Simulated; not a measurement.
# CsI: element swaps in one structure

One table from this session's results is given with a row withheld; the runs are named, their logs left out.

Computed with an electronic-structure code (DFT PBEsol, scalar-relativistic, plane waves, PAW, unless a step's input says otherwise).

1 further run of the same task is left out (set aside as unsound or not needed).

### The system as given

It takes space group Fm-3m (No. 225, cubic). The conventional cell has a = 7.638 Å, b = 7.638 Å, c = 7.638 Å, α = 90.00°, β = 90.00°, γ = 90.00°. Cs (site symmetry m-3m) is surrounded by 6 I at 3.82 Å. I (site symmetry m-3m) has 6 Cs at 3.82 Å as nearest neighbours.

As a file:

```cif
data_structure
_symmetry_space_group_name_H-M 'Fm-3m'
_symmetry_Int_Tables_number 225
_cell_length_a 7.6376
_cell_length_b 7.6376
_cell_length_c 7.6376
_cell_angle_alpha 90.000
_cell_angle_beta 90.000
_cell_angle_gamma 90.000
_cell_volume 445.52
loop_
_atom_site_label
_atom_site_type_symbol
_atom_site_symmetry_multiplicity
_atom_site_Wyckoff_symbol
_atom_site_fract_x
_atom_site_fract_y
_atom_site_fract_z
_atom_site_occupancy
Cs1 Cs 4 a 0.00000 0.00000 0.00000 1
I1 I 4 b 0.50000 0.00000 0.00000 1
```

It goes back to an entry of the Materials Project, which need not be the stable form.

It is the result of an earlier relaxation at this level (volume 55.69 Å³/atom; gap on the mesh: 3.91 eV).

Set-up of the first run:

The input, input.yaml:

```yaml
crystal:
  lattice:
    - [0.0, 3.3892460799, 3.3892460799]
    - [3.3892460799, 0.0, 3.3892460799]
    - [3.3892460799, 3.3892460799, 0.0]
  atoms:
    - { symbol: K, position: [0.0, 0.0, 0.0] }
    - { symbol: Br, position: [0.5, 0.5, 0.5] }
basis:
  ecutwfc: 420
kpoints:
  mp_grid: { grid: [6, 6, 6] }
hamiltonian:
  xc: pbesol
scf:
  occupations: { method: gaussian, width: 0.1 }
output:
  forces: true
  stress: true
  eigenvalues: true
```

Steps of the session up to this table: Probe: one point at the start (KBr); Relaxing cell and atoms (KBr); Second relaxation (KBr); Band edges over the zone (KBr).

One table of the session follows, with a row left open; its other results are not shown here.

It belongs to the step «The crystals compared». Lengths are those of the vectors of the cell that was run:

| swap | volume (Å³/atom) | a (Å) | b (Å) | c (Å) | ΔH_f (eV/atom) |
| --- | --- | --- | --- | --- | --- |
| none | 55.69 | 5.401 | 5.401 | 5.401 | -1.541 |
| Cs → Na | ? | ? | ? | ? | ? |
| Cs → K, I → F | 18.68 | 3.753 | 3.753 | 3.753 | -2.717 |
| Cs → Na, I → F | 12.40 | 3.273 | 3.273 | 3.273 | -2.705 |
| Cs → K | 42.98 | 4.954 | 4.954 | 4.954 | -1.470 |
| Cs → K, I → Br | 35.13 | 4.632 | 4.632 | 4.632 | -1.742 |

Q: Estimate the row for Cs → Na from the others.

**Answer.** volume (Å³/atom): 32.72; a (Å): 4.523; b (Å): 4.523; c (Å): 4.523; ΔH_f (eV/atom): -1.262. In the column «volume (Å³/atom)» it lies between Cs → K, I → F (18.68) and Cs → K, I → Br (35.13).

Lengths are those of the computed cell. Rows of earlier swaps come from the sessions before.

Cost: 14 timed runs behind this (inputs of 2 atoms) needed 0.75 to 11 s of wall time each (median 1.6 s), on 1 to 2 threads of Intel Xeon Platinum 8259CL (Skylake/Cascade Lake), where recorded. For example: PBEsol single point, 0.75 s on one thread; PBEsol cell relaxation (7 runs), 1 to 11 s each on 1 to 2 threads. Launch command of the longest: `dft run input.yaml --threads 2 --pin off --max-ram 5120MiB --backend cpu --events-out ev --progress --plain --runs-dir out`. This isn't a like-for-like benchmark. Some hosts were shared, and the program was a development build.
